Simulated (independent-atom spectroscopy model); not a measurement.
## Mn₃ZnC: electron backscattering and penetration

Material: Mn₃ZnC, density 6.909 g/cm³ (from a DFT-relaxed cell). Monte Carlo simulation with 6000 electron tracks, free-atom Dirac elastic cross sections and the Joy-Luo stopping power; no straggling, secondaries or channelling.

Input settings:

```yaml
task: "sem"
elements: ["Mn", "Zn", "C"]
counts: [3, 1, 1]
density: 6.909   # g/cm^3
beam_energy: [2, 7, 30]   # keV
tilt: 70   # deg
```

Beam tilt 70° from the normal.

```tsv
beam (keV)	backscatter coefficient	mean exit energy / beam energy	depth holding 99 % of tracks (nm)	median deposition depth (nm)	radius holding 90 % of exits (nm)
2	0.54	0.75	28	5.9	19
7	0.56	0.79	200	48	130
30	0.57	0.82	2300	590	1400
```

Run: 0.91 s of CPU time on 1 thread of Intel(R) Xeon(R) Processor @ 2.60GHz (shared host), peak memory 0.87 GiB.
